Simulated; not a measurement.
## Na interstitial in ZnS

Level of theory: DFT PBE, scalar-relativistic, plane waves, PAW. (420 eV cutoff, 2×2×2 k-mesh, Gaussian smearing of 0.01 eV, collinear spin in charge 0 alone)

Host crystal, relaxed:

```yaml
crystal:
  lattice:
    - [3.84616, 0.00000, 0.00000]
    - [-1.92308, 3.33087, 0.00000]
    - [0.00000, 0.00000, 12.58869]
  atoms:
    - { symbol: Zn, position: [0.66667, 0.33333, 0.75004] }
    - { symbol: Zn, position: [0.33333, 0.66667, 0.25004] }
    - { symbol: Zn, position: [0.00000, 0.00000, 0.50009] }
    - { symbol: Zn, position: [0.00000, 0.00000, 0.00009] }
    - { symbol: S, position: [0.66667, 0.33333, 0.93761] }
    - { symbol: S, position: [0.33333, 0.66667, 0.43761] }
    - { symbol: S, position: [0.00000, 0.00000, 0.68726] }
    - { symbol: S, position: [0.00000, 0.00000, 0.18726] }
```

Supercell of 32 atoms, rows in host cell vectors: -2 0 0; 0 -2 0; 0 0 1. Atoms relax at the host's cell from a start displaced at random by 0.06 Å near the defect, so other minima may exist. The cell is small, so energies carry finite-size errors of tenths of an eV. The host's Kohn–Sham gap is 2.05 eV. Atoms are taken from and returned to the elements' standard states. Charged cells are corrected for image charges with the computed static dielectric tensor (mean 9.3) and aligned with the host's potential at far atoms (alignment terms reach 0.19 eV). No band-filling term is added, and the Fermi level counts from the host's valence band top.

Starting moments were lost in some runs.

Defect: Na interstitial set at (0.312, 0.625, 0.846) of the host cell. Before relaxation its nearest neighbours are 2 S at 2.44 Å, 2 Zn at 2.47 Å, 1 S at 2.62 Å, 1 Zn at 2.65 Å, 1 Zn at 2.84 Å, 1 S at 2.89 Å.

| charge | E_f at the valence band top (eV) | over the neutral state (eV) | moment (μB) | largest move (Å) | atoms near the site |
| --- | --- | --- | --- | --- | --- |
| +1 | -0.94 | -2.51 | 0.00 | 0.21 | 3 S at 2.59 Å, 3 Zn at 2.65 Å, 3 S at 2.90 Å |
| 0 | 1.57 | 0.00 | 0.00 | 0.21 | 3 S at 2.60 Å, 3 Zn at 2.65 Å, 3 S at 2.89 Å |

Among the charges computed the stable one is +1 at the valence band top and stays so across the gap. In charge 0 the extra carrier would gain by moving to a band edge of the host, so it isn't bound in the gap. In charge 0 the cell has partly filled bands: a level of the defect may be part filled, the carrier may sit in the host's bands, or levels may cross between the k points, so transitions that involve it are doubtful. Other sites of the defect weren't tried.

Time and hardware: 6 of the runs behind this took 2.2 s to 2.7 min of wall time each (median 19 s), on 1 to 10 threads of AMD EPYC 7R43 (Zen 3) or Intel Xeon Platinum 8259CL (Skylake/Cascade Lake), where recorded. Of these: PBE single point (32 atoms), 13 s on 4 threads; PBE relaxation (2 runs, 33 atoms), 62 s to 2.7 min each on 4 threads. Launch command of the longest: `dft run input.yaml --threads 4 --pin off --max-ram 10240MiB --backend cpu --events-out ev --progress --plain --runs-dir out`. The times give a sense of scale, and aren't a controlled comparison. Some machines were shared, so the times are rough. The program was a development build.
